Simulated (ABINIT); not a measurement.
# NiO2 (R-3m) in ABINIT: band structure with PBEsol

Aim: the band structure of NiO2 with PBEsol.

Everything below comes from runs of ABINIT 10.8.3 (patched build). Logs are shortened: lines on timing, memory, paths and dates and some standing lists are left out, and cuts for length are marked. The log counts tension as positive stress, the text compression.

**1. The structure**

The structure is trigonal, space group R-3m (No. 166). The conventional cell has a = 2.804 Å, b = 2.804 Å, c = 20.923 Å, α = 90.00°, β = 90.00°, γ = 120.00°. Around Ni (site symmetry -3m) lie 6 O at 1.88 Å. O (site symmetry 3m) is surrounded by 3 Ni at 1.88 Å.

The cell comes from a database or a generator and needn't be the stable form of this composition.

**2. Band structure, PBEsol, collinear spin, ferromagnetic start**

The input, run.abi:

```
# Datasets: ground state, then fixed potential
ndtset 2

# Pseudopotentials
pp_dirpath "./"
pseudos "Ni.GGA_PBE-JTH.xml, O.GGA_PBE-JTH.xml"

# Structure
acell 3*1.0 Angstrom
rprim
     1.4021288975     0.8095194964     6.9742947559
    -1.4021288975     0.8095194964     6.9742947559
     0.0000000000    -1.6190389928     6.9742947559
ntypat 2
znucl 28 8
natom 3
typat 1 2 2
xred
     0.0000000000     0.0000000000     0.0000000000
     0.3787890000     0.3787890000     0.3787890000
     0.6212110000     0.6212110000     0.6212110000

# Plane-wave basis
ecut 1115.666836 eV
pawecutdg 63.0
pawxcdev 0

# Exchange and correlation
ixc -116133

# Bands and occupations
occopt 3
tsmear 0.05 eV

# Spin
nsppol 2
spinat
     0.0000000000     0.0000000000     1.0000000000
     0.0000000000     0.0000000000     0.0000000000
     0.0000000000     0.0000000000     0.0000000000

# SCF cycle
nstep 100

# Output
iomode 3
prtwf 0
prteig 0
prtebands 0
enunit 1
prtden1 1

# Dataset 1
kptopt1 1
ngkpt1 7 7 7
nshiftk1 1
shiftk1 0.0 0.0 0.0
nband1 20
tolvrs1 1.0e-9

# Dataset 2: bands along G-L-B1
iscf2 -2
getden2 1
nband2 26
nbdbuf2 4
tolwfr2 1.0e-11
kptopt2 -2
ndivsm2 6
prteig2 1
kptbounds2
     0.0000000000     0.0000000000     0.0000000000
     0.5000000000     0.0000000000     0.0000000000
     0.5000000000     0.1756484540    -0.1756484540
```

Potentials or basis: JTH PAW PBE v2.0.

Launch:

```bash
$ mpirun --bind-to none -np 4 abinit run.abi > log 2>&1
```

run.abo:

```text
.Version 10.8.3 of ABINIT
 DATASET    1 : space group R-3 m (#166); Bravais hR (rhombohedral)
================================================================================
 Values of the parameters that define the memory need for DATASET  1.
     intxc =       0    ionmov =       0      iscf =      17    lmnmax =      18
     lnmax =       6     mgfft =      80  mpssoang =       3    mqgrid =    3001
     natom =       3  nloc_mem =       2    nspden =       2   nspinor =       1
    nsppol =       2      nsym =      12    n1xccc =       1    ntypat =       2
    occopt =       3   xclevel =       2
       mpw =        4067          nfft =      512000          nkpt =          44
Pmy_natom=         1
 PAW method is used; the additional fine FFT grid is defined by:
   mgfftf=       100    nfftf =   1000000
================================================================================
================================================================================

 DATASET    2 : space group R-3 m (#166); Bravais hR (rhombohedral)
================================================================================
 Values of the parameters that define the memory need for DATASET  2.
     intxc =       0    ionmov =       0      iscf =      -2    lmnmax =      18
     lnmax =       6     mgfft =      80  mpssoang =       3    mqgrid =    3001
     natom =       3  nloc_mem =       2    nspden =       2   nspinor =       1
    nsppol =       2      nsym =      12    n1xccc =       1    ntypat =       2
    occopt =       3   xclevel =       2
       mpw =        4035          nfft =      512000          nkpt =          17
Pmy_natom=         1
 PAW method is used; the additional fine FFT grid is defined by:
   mgfftf=       100    nfftf =   1000000
================================================================================
================================================================================

--------------------------------------------------------------------------------
------------- Echo of variables that govern the present computation ------------
--------------------------------------------------------------------------------
 -outvars: echo values of preprocessed input variables --------
            acell      1.8897261259E+00  1.8897261259E+00  1.8897261259E+00 Bohr
              amu      5.86900000E+01  1.59994000E+01
             ecut      4.10000000E+01 Hartree
           enunit           1
           getden1          0
           getden2          1
             iscf1         17
             iscf2         -2
              ixc     -116133
           jdtset        1    2
           kptopt1          1
           kptopt2         -2
         kptrlatt        7    0    0      0    7    0      0    0    7
          kptrlen1     3.70949545E+01
          kptrlen2     3.00000000E+01
            natom           3
            nband1         20
            nband2         26
           nbdbuf1          0
           nbdbuf2          4
           ndtset           2
           ndivsm1          0
           ndivsm2          6
            ngfft          80      80      80
          ngfftdg         100     100     100
             nkpt1         44
             nkpt2         17
           nspden           2
           nsppol           2
            nstep         100
             nsym          12
           ntypat           2
           occopt           3
        pawecutdg      6.30000000E+01 Hartree
         pawxcdev           0
        prtebands           0
           prteig1          0
           prteig2          1
            prtwf           0
            rprim      1.4021288975E+00  8.0951949640E-01  6.9742947559E+00
                      -1.4021288975E+00  8.0951949640E-01  6.9742947559E+00
                       0.0000000000E+00 -1.6190389928E+00  6.9742947559E+00
           shiftk1     0.00000000E+00  0.00000000E+00  0.00000000E+00
           shiftk2     5.00000000E-01  5.00000000E-01  5.00000000E-01
          spgroup         166
           spinat      0.0000000000E+00  0.0000000000E+00  1.0000000000E+00
                       0.0000000000E+00  0.0000000000E+00  0.0000000000E+00
                       0.0000000000E+00  0.0000000000E+00  0.0000000000E+00
           tolvrs1     1.00000000E-09
           tolvrs2     0.00000000E+00
           tolwfr1     0.00000000E+00
           tolwfr2     1.00000000E-11
           tsmear      1.83746611E-03 Hartree
            typat      1  2  2
[... 622 lines left out ...]
 -7.4902E-02 -3.9151E-02 -3.6339E-02  4.2772E-02  4.3319E-02  5.0259E-01
  5.1272E-01  5.3183E-01  5.4189E-01  5.5527E-01  5.6494E-01  5.9642E-01
  6.0968E-01  7.1013E-01

--- !ResultsGS
iteration_state: {dtset: 2, }
comment   : Summary of ground state results
lattice_vectors:
- [  2.6496396,   1.5297701,  13.1795070, ]
- [ -2.6496396,   1.5297701,  13.1795070, ]
- [  0.0000000,  -3.0595403,  13.1795070, ]
lattice_lengths: [  13.52997,   13.52997,   13.52997, ]
lattice_angles: [ 22.587,  22.587,  22.587, ] # degrees, (23, 13, 12)
lattice_volume:   3.2052610E+02
convergence: {deltae:  0.000E+00, res2:  0.000E+00, residm:  9.935E-12, diffor:  0.000E+00, }
etotal    :  -2.02887687E+02
entropy   :   0.00000000E+00
fermie    :   7.17757932E-03
cartesian_stress_tensor: null
pressure_GPa: null
xred      :
- [  0.0000E+00,   0.0000E+00,   0.0000E+00, Ni]
- [  3.7879E-01,   3.7879E-01,   3.7879E-01,  O]
- [  6.2121E-01,   6.2121E-01,   6.2121E-01,  O]
cartesian_forces: null
force_length_stats: {min: null, max: null, mean: null, }
...

 Integrated electronic and magnetization densities in atomic spheres:
 ------------------------------------------------------------------------------------------------------------
 Radius=ratsph(iatom), smearing ratsm=  0.0000. Diff(up-dn)=approximate z local magnetic moment.
    Atom    Radius    up_density   dn_density  Total(up+dn)  Diff(up-dn)
    1 Ni   1.81432     7.881759     7.881759     15.763518     0.000000
    2  O   1.41465     2.229487     2.229487      4.458974    -0.000000
    3  O   1.41465     2.229487     2.229487      4.458974    -0.000000
 ------------------------------------------------------------------------------------------------------------
  Sum:                12.340733    12.340733     24.681466     0.000000
 Total magnetization (from the atomic spheres):                0.000000
 Total magnetization (exact up - dn):                          0.000000

================================================================================

 ----iterations are completed or convergence reached----

 Mean square residual over all n,k,spin=   40.823E-13; max=  99.352E-13
 reduced coordinates (array xred) for    3 atoms
       0.000000000000      0.000000000000      0.000000000000
       0.378789000000      0.378789000000      0.378789000000
       0.621211000000      0.621211000000      0.621211000000

 cartesian coordinates (angstrom) at end:
    1      0.00000000000000     0.00000000000000     0.00000000000000
    2     -0.00000000000000     0.00000000000000     7.92535840887782
    3     -0.00000000000000    -0.00000000000000    12.99752585882218
 length scales=  1.889726125908  1.889726125908  1.889726125908 bohr
              =  1.000000000000  1.000000000000  1.000000000000 angstroms
 Eigenvalues (   eV  ) for nkpt=  17  k points, SPIN UP:
 kpt#   1, nband= 26, wtk=  1.00000, kpt=  0.0000  0.0000  0.0000 (reduced coord)
-104.17099  -64.74199  -64.74199  -64.48277  -19.76698  -17.45332   -5.75479   -5.75479
  -5.71226   -2.36834   -2.36834   -1.67346   -1.36859   -1.36859   -0.53736    1.92746
   1.92746    6.57552    9.88060   10.04483   13.14981   19.26753   19.29798   19.29798
  23.41030   23.41956
 kpt#   2, nband= 26, wtk=  1.00000, kpt=  0.0500  0.0000  0.0000 (reduced coord)
-104.17088  -64.74322  -64.74229  -64.48260  -19.73380  -17.45404   -5.77732   -5.73431
  -5.67782   -2.47985   -2.44941   -1.61098   -1.43053   -1.30677   -0.50408    1.83972
   1.90683    6.66759    9.95352   10.15029   13.22831   18.97837   19.26052   19.36995
  22.40585   23.44750
 kpt#   3, nband= 26, wtk=  1.00000, kpt=  0.1000  0.0000  0.0000 (reduced coord)
-104.17056  -64.74678  -64.74315  -64.48209  -19.63602  -17.45660   -5.83552   -5.67473
  -5.57686   -2.80312   -2.63729   -1.57227   -1.42222   -1.17916   -0.45501    1.59958
   1.85218    6.92944   10.16158   10.44637   13.46220   18.24028   19.19794   19.57184
  21.16048   23.55611
 kpt#   4, nband= 26, wtk=  1.00000, kpt=  0.1500  0.0000  0.0000 (reduced coord)
-104.17006  -64.75233  -64.74450  -64.48129  -19.47897  -17.46215   -5.90732   -5.58180
[... 53 lines left out ...]
 kpt#  15, nband= 26, wtk=  1.00000, kpt=  0.5000  0.1171 -0.1171 (reduced coord)
-104.16604  -64.78399  -64.76810  -64.47490  -17.80436  -17.71556   -6.25008   -5.77872
  -4.83565   -3.95047   -3.75367   -2.85277   -1.98333   -1.26267   -0.91429    1.22503
   1.22593   13.19185   13.29084   13.87334   14.65346   15.56204   15.73773   16.65795
  16.95556   20.07395
 kpt#  16, nband= 26, wtk=  1.00000, kpt=  0.5000  0.1464 -0.1464 (reduced coord)
-104.16593  -64.77999  -64.77355  -64.47473  -17.76342  -17.71213   -5.96997   -5.84977
  -5.23643   -3.74251   -3.70837   -3.06009   -2.02890   -1.11682   -0.95269    1.16374
   1.19215   13.70805   13.77095   14.19428   14.67672   15.37030   15.64961   16.11008
  16.56353   19.69700
 kpt#  17, nband= 26, wtk=  1.00000, kpt=  0.5000  0.1756 -0.1756 (reduced coord)
-104.16592  -64.77827  -64.77555  -64.47470  -17.74882  -17.71838   -5.88256   -5.87449
  -5.33046   -3.70901   -3.68234   -3.11242   -2.03819   -1.06537   -0.98882    1.16389
   1.17876   13.67621   13.95173   14.47188   14.74551   15.10977   15.37270   16.22951
  16.59036   19.32359
 Eigenvalues (   eV  ) for nkpt=  17  k points, SPIN DOWN:
 kpt#   1, nband= 26, wtk=  1.00000, kpt=  0.0000  0.0000  0.0000 (reduced coord)
-104.17099  -64.74199  -64.74199  -64.48277  -19.76698  -17.45332   -5.75479   -5.75479
  -5.71226   -2.36834   -2.36834   -1.67346   -1.36859   -1.36859   -0.53736    1.92746
   1.92746    6.57552    9.88060   10.04483   13.14981   19.26754   19.29798   19.29798
  23.41030   23.41956
 kpt#   2, nband= 26, wtk=  1.00000, kpt=  0.0500  0.0000  0.0000 (reduced coord)
-104.17088  -64.74322  -64.74229  -64.48260  -19.73380  -17.45404   -5.77732   -5.73431
  -5.67782   -2.47985   -2.44941   -1.61098   -1.43053   -1.30677   -0.50408    1.83972
   1.90683    6.66760    9.95352   10.15030   13.22831   18.97837   19.26052   19.36995
  22.40585   23.44750
 kpt#   3, nband= 26, wtk=  1.00000, kpt=  0.1000  0.0000  0.0000 (reduced coord)
-104.17056  -64.74678  -64.74315  -64.48209  -19.63602  -17.45660   -5.83552   -5.67473
  -5.57686   -2.80312   -2.63729   -1.57227   -1.42222   -1.17916   -0.45501    1.59958
   1.85218    6.92945   10.16158   10.44637   13.46219   18.24028   19.19794   19.57184
  21.16048   23.55611
 kpt#   4, nband= 26, wtk=  1.00000, kpt=  0.1500  0.0000  0.0000 (reduced coord)
-104.17006  -64.75233  -64.74450  -64.48129  -19.47897  -17.46215   -5.90732   -5.58180
[... 54 lines left out ...]
-104.16604  -64.78399  -64.76810  -64.47490  -17.80436  -17.71556   -6.25008   -5.77872
  -4.83565   -3.95047   -3.75367   -2.85277   -1.98333   -1.26267   -0.91429    1.22503
   1.22593   13.19185   13.29084   13.87334   14.65346   15.56204   15.73773   16.65795
  16.95556   20.07396
 kpt#  16, nband= 26, wtk=  1.00000, kpt=  0.5000  0.1464 -0.1464 (reduced coord)
-104.16593  -64.77999  -64.77355  -64.47473  -17.76342  -17.71213   -5.96997   -5.84977
  -5.23643   -3.74251   -3.70837   -3.06009   -2.02890   -1.11682   -0.95269    1.16374
   1.19215   13.70806   13.77095   14.19429   14.67672   15.37030   15.64962   16.11009
  16.56353   19.69701
 kpt#  17, nband= 26, wtk=  1.00000, kpt=  0.5000  0.1756 -0.1756 (reduced coord)
-104.16591  -64.77827  -64.77555  -64.47470  -17.74882  -17.71838   -5.88256   -5.87449
  -5.33046   -3.70901   -3.68234   -3.11242   -2.03819   -1.06537   -0.98882    1.16389
   1.17876   13.67621   13.95173   14.47188   14.74551   15.10978   15.37270   16.22951
  16.59036   19.32360

== END DATASET(S) ==============================================================
================================================================================

 -outvars: echo values of variables after computation  --------
            acell      1.8897261259E+00  1.8897261259E+00  1.8897261259E+00 Bohr
           etotal1    -2.0288768677E+02
            fcart1     2.9023534361E-18 -0.0000000000E+00  5.7824115866E-19
                       1.6830676588E-18  1.0433753873E-18 -8.7522686320E-03
                      -4.5854210948E-18 -1.0433753873E-18  8.7522686320E-03
            rprim      1.4021288975E+00  8.0951949640E-01  6.9742947559E+00
                      -1.4021288975E+00  8.0951949640E-01  6.9742947559E+00
                       0.0000000000E+00 -1.6190389928E+00  6.9742947559E+00
           strten1     1.1825886813E-04  1.1825886836E-04  1.0152590406E-04
                       0.0000000000E+00  0.0000000000E+00  0.0000000000E+00
           xangst      0.0000000000E+00  0.0000000000E+00  0.0000000000E+00
                      -5.1522309240E-17  1.6587767992E-17  7.9253584089E+00
                      -2.6311480035E-17 -4.4213994264E-17  1.2997525859E+01
             xred      0.0000000000E+00  0.0000000000E+00  0.0000000000E+00
                       3.7878900000E-01  3.7878900000E-01  3.7878900000E-01
                       6.2121100000E-01  6.2121100000E-01  6.2121100000E-01
 Calculation completed.
```

Wall time 8.4 min (4 MPI ranks of Intel Xeon 6975P-C (Granite Rapids), shared host); peak memory 3.1 GiB.

Results:

```yaml
Free_energy: -5520.8552 eV
Pressure: -3.3 GPa
Largest_force: 0.450 eV/Å
Band_gap_on_the_k_mesh: 1.25 eV, indirect (least direct gap 1.56 eV)
Band_gap_along_the_path: 1.28 eV, indirect (least direct gap 1.48 eV)
Net_moment: 0.00 μB per cell
Valence_electrons_inside_the_program's_atomic_spheres: Ni 15.76; O 4.46
```

Forces on the atoms (eV/Å):
```
Ni   0.000  0.000  0.000
O    0.000  0.000 -0.450
O    0.000  0.000  0.450
```

Stress tensor (GPa, compression positive):
```
-3.48  0.00  0.00
 0.00 -3.48  0.00
 0.00  0.00 -2.99
```

Levels at the corners of the path, in eV from the valence-band top:
Spin up:
| point | band 13 | band 14 | band 15 | band 16 | band 17 | band 18 |
| --- | --- | --- | --- | --- | --- | --- |
| Γ | -0.92 | -0.92 | -0.09 | 2.38 | 2.38 | 7.03 |
| L | -1.52 | -1.46 | -0.86 | 1.75 | 2.27 | 12.03 |
| B1 | -1.59 | -0.61 | -0.54 | 1.61 | 1.63 | 14.13 |
Spin down:
```
point  band 13  band 14  band 15  band 16  band 17  band 18
    Γ    -0.92    -0.92    -0.09     2.38     2.38     7.03
    L    -1.52    -1.46    -0.86     1.75     2.27    12.03
   B1    -1.59    -0.61    -0.54     1.61     1.63    14.13
```

Caveat: small starting moments can end in a higher magnetic state in this program; the PAW data sets were made with another functional, which shifts forces and pressure a little. Expect the measured gap to be larger: semilocal functionals such as PBEsol lack the derivative discontinuity.
